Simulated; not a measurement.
**Stiffness of compounds in space group Pm-3m**

The calculation used DFT, PBE, all-electron LAPW, scalar-relativistic.

All compounds have space group Pm-3m with 2 atoms in the primitive cell. V0, B0 and B0′ come from third-order Birch–Murnaghan fits to pressures at five volumes, with shape and internal coordinates held; prototypes and MP cells needn't be known phases. Spin-polarised runs start from parallel moments; other orders may lie lower.

Where a row has no spin, whether a magnetic state lies lower isn't shown here.

No spin–orbit coupling, which matters for the heavy atoms here.

TlI: Tl 1a (0.000 0.000 0.000), I 1b (0.500 0.500 0.500); MP-relaxed cell mp-23197; 6×6×6 mesh, smearing 0.01 eV; no spin
ZrPt: Zr 1b (0.500 0.500 0.500), Pt 1a (0.000 0.000 0.000); MP-relaxed cell mp-11554; 10×10×10 mesh, smearing 0.05 eV; no spin
GaNi: Ga 1a (0.000 0.000 0.000), Ni 1b (0.500 0.500 0.500); COD 1523760, reported; 14×14×14 mesh, smearing 0.08 eV; polarised, ending at 0.0 μB
MnRh: Mn 1a (0.000 0.000 0.000), Rh 1b (0.500 0.500 0.500); MP-relaxed cell mp-417; 11×11×11 mesh, smearing 0.05 eV; polarised, ending at 4.1 μB
TiRu: Ti 1b (0.500 0.500 0.500), Ru 1a (0.000 0.000 0.000); COD 1527977, reported; 12×12×12 mesh, smearing 0.05 eV; no spin
TiAs: Ti 1a (0.000 0.000 0.000), As 1b (0.500 0.500 0.500); CsCl type, relaxed by us; 12×12×12 mesh, smearing 0.03 eV; no spin

Order the compounds by bulk modulus, lowest first.
A. ZrPt
B. TiAs
C. MnRh
D. TiRu
E. GaNi
F. TlI

F (17 GPa), B (120 GPa), E (152 GPa), A (167 GPa), C (184 GPa), D (214 GPa).

Time and hardware: 30 timed runs behind this (inputs of 2 atoms) took 5.8 to 55 s of wall time each (median 28 s), on one thread of various AMD EPYC and Arm Neoverse processors (where recorded). Launch command of the longest: `dft run input.yaml --threads 1 --pin off --max-ram 3072MiB --backend cpu --events-out ev --progress --plain --runs-dir out`. Some hosts were shared, and the program was a development build.
